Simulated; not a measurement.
Write the native input for the program that does the following.

```
Task                : relaxation of cell and atoms
Functional          : PBEsol
Dispersion          : D3(BJ)-ATM
Potentials or basis : built-in PAW
Cutoff              : 420 eV (not typed: the program's choice for these potentials)
k mesh              : 7 × 7 × 7
Occupations         : fermi-dirac, width 0.05 eV
Spin                : no spin polarisation
```

Crystal: LaTe.

```
CELL_PARAMETERS angstrom
0.00000 3.21800 3.21800
3.21800 0.00000 3.21800
3.21800 3.21800 0.00000
ATOMIC_POSITIONS crystal
La 0.00000 0.00000 0.00000
Te 0.50000 0.50000 0.50000
```

One way to write it, as run:

input.yaml

```yaml
crystal:
  lattice:
    - [0.0, 3.218, 3.218]
    - [3.218, 0.0, 3.218]
    - [3.218, 3.218, 0.0]
  atoms:
    - { symbol: La, position: [0.0, 0.0, 0.0] }
    - { symbol: Te, position: [0.5, 0.5, 0.5] }
hamiltonian:
  xc: pbesol
  pseudopotentials: { kind: paw }
  dispersion: d3bjatm
kpoints:
  mp_grid: { grid: [7, 7, 7] }
scf:
  occupations: { method: fermi_dirac, width: 0.05 }
output:
  forces: true
  stress: true
  eigenvalues: true
  write_density: true
  write_potential: true
  elf: true
  volumetric_format: npy
relax:
  f_tol: 0.01
  max_steps: 40
  cell: { stress_tol: 0.05 }
```

Potentials or basis: built-in PAW.

Command:

```sh
$ dft run input.yaml --threads 2 --pin off --max-ram 5632MiB --backend cpu --events-out ev --progress --plain --runs-dir out
```

Results of the run:

```json
{"Relaxed volume": "31.47 Å³/atom", "Relaxed cell": "a = 4.465 Å, b = 4.465 Å, c = 4.465 Å, α = 60.00°, β = 60.00°, γ = 60.00°", "Space group after relaxing (to 0.05 Å)": "Fm-3m (No. 225)", "Energy gained by relaxing": "20.9 meV/atom", "Ionic steps": "5", "Pressure after relaxing": "0.0 GPa", "Band gap on the k mesh": "none (metal or under the smearing width)"}
```

Caveat: the plane-wave basis is chosen anew once the cell has moved, so the energies of steps on either side of that aren't comparable; pairwise dispersion overbinds metals, which lowers pressure and volume; the PAW data sets come from PBE, with cores solved anew for the run's functional, which leaves a small shift of forces and pressure.

It took 6.3 s on 2 threads of AMD EPYC 7R43 64-Core Processor (Zen 3), on a shared host, peak memory 0.43 GiB.
